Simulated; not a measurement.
MoH2O4: field gradients at two levels of theory

Cell: a Materials Project structure (computed, not necessarily an observed phase), taken as it stands.

Space group P-1 (No. 2); a = 3.6911, b = 6.4619, c = 7.4340 Å, α = 64.57°, β = 80.15°, γ = 76.46°.

| site | Wyckoff | site symmetry | x | y | z |
| --- | --- | --- | --- | --- | --- |
| H1 | 2i | 1 | 0.4831 | 0.7292 | 0.8175 |
| H3 | 2i | 1 | 0.2319 | 0.1779 | 0.3662 |
| Mo | 2i | 1 | 0.2546 | 0.6623 | 0.2928 |
| O7 | 2i | 1 | 0.3163 | 0.7568 | 0.0405 |
| O9 | 2i | 1 | 0.2350 | 0.4304 | 0.6298 |
| O11 | 2i | 1 | 0.1294 | 0.9110 | 0.3304 |
| O13 | 2i | 1 | 0.3955 | 0.2925 | 0.3030 |

One atom of each set is listed.

First run. Method: Kohn–Sham DFT, PBE, plane waves and PAW, scalar-relativistic, 420 eV cutoff, Γ-centred 6×4×3 k-points, Fermi–Dirac smearing 0.02 eV.

| site | V_zz (10²¹ V/m²) | η |
| --- | --- | --- |
| H1 | 3.50 | 0.14 |
| H3 | 3.91 | 0.11 |
| Mo | -6.91 | 0.66 |
| O7 | 4.84 | 0.45 |
| O9 | 6.41 | 0.92 |
| O11 | 4.72 | 0.05 |
| O13 | -14.62 | 0.62 |

Second run. The same atoms and settings, except that the functional is r2SCAN and the cutoff is 500 eV.

Problem. What does the second run give?

Solution. 

```
site    V_zz     η  change of V_zz
  H1    3.40  0.15           -0.10
  H3    3.81  0.12           -0.10
  Mo   -6.12  0.90           +0.79
  O7    4.89  0.49           +0.05
  O9    6.64  0.90           +0.23
 O11    4.77  0.04           +0.05
 O13  -14.92  0.62           -0.30
```

The largest change of V_zz is on Mo, from -6.91 to -6.12. In per cent, |V_zz| changes by -3 to -2 on H, -11 on Mo, +1 to +4 on O (all sites that start above 0.5). Where |V_zz| stays above 0.1, η moves most on Mo, from 0.66 to 0.90.

Without spin–orbit coupling (the program notes it for Mo) the gradients can shift by some per cent, and by up to a factor of two, as the program warns. The lattice is static: at room temperature water may turn and average the couplings of its hydrogen.
For the first run: At this cell the PBE pressure is 5 GPa, so with PBE the cell would grow if it were relaxed. The entry's cell may itself be off. The largest force is 0.8 eV/Å, so the atoms aren't at the calculated equilibrium and relaxing them would move these values.

Timing: of two timed runs behind this (inputs of 14 atoms), the shorter took 27 s of wall time and the longer 66 s, on one thread of Arm Neoverse V1. Launch command: `dft run input.yaml --threads 1 --pin off --max-ram 2560MiB --backend cpu --events-out ev --progress --plain --runs-dir out`. The hosts were shared, and the program was a development build.
